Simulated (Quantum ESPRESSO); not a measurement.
# Si in Quantum ESPRESSO: the effect of functional

Crystal: Si.

```xyz
4
Lattice="3.8313 0.0000 0.0000 -1.9157 3.3180 0.0000 0.0000 0.0000 6.3326" Properties=species:S:1:pos:R:3 pbc="T T T"
Si    1.9157    1.1060    5.9336
Si    0.0000    2.2120    2.7673
Si    1.9157    1.1060    3.5653
Si    0.0000    2.2120    0.3990
```

This isn't the form of Si at room conditions, which is diamond.

Alike in all runs:

| Item | Value |
| --- | --- |
| Program | Quantum ESPRESSO 7.5 |
| Task | phonons |
| k mesh | 8 × 8 × 4, shifted |
| Occupations | fermi-dirac, width 0.05 eV |
| Spin | no spin polarisation |

Each run relaxes the cell or the atoms first.

```tsv
functional	potentials or basis	cutoff	relaxed volume (Å³/atom)	dielectric constant (mean)	highest phonon frequency (cm⁻¹)
LDA	PseudoDojo 0.4.1 SR LDA standard	435 eV	?	?	?
AM05	PseudoDojo 0.4.1 SR PBE standard	490 eV	20.14	14.13	504
BLYP	PseudoDojo 0.4.1 SR PBE standard	490 eV	21.35	12.98	483
WC	PseudoDojo 0.4.1 SR PBE standard	490 eV	20.19	14.27	502
vdW-DF-cx	PseudoDojo 0.4.1 SR PBE standard	490 eV	20.25	13.96	502
```

Q: What does the run with functional LDA give?

A: Relaxed volume 19.60 Å³/atom; dielectric constant 14.16 mean; highest phonon frequency 508 cm⁻¹.

Caveats: the potentials were made for another functional, which shifts forces and pressure (some runs).

Wall time of the runs: LDA phonon run, 1.8 min; WC phonon run, 2.8 min; BLYP phonon run, 3 min; AM05 phonon run, 3 min; vdW-DF-cx phonon run, 7.8 min. They ran on 4 MPI ranks of Intel Xeon at 2.5 GHz (Skylake/Cascade Lake). Each time covers all that its run computed. The hosts were shared with other jobs.
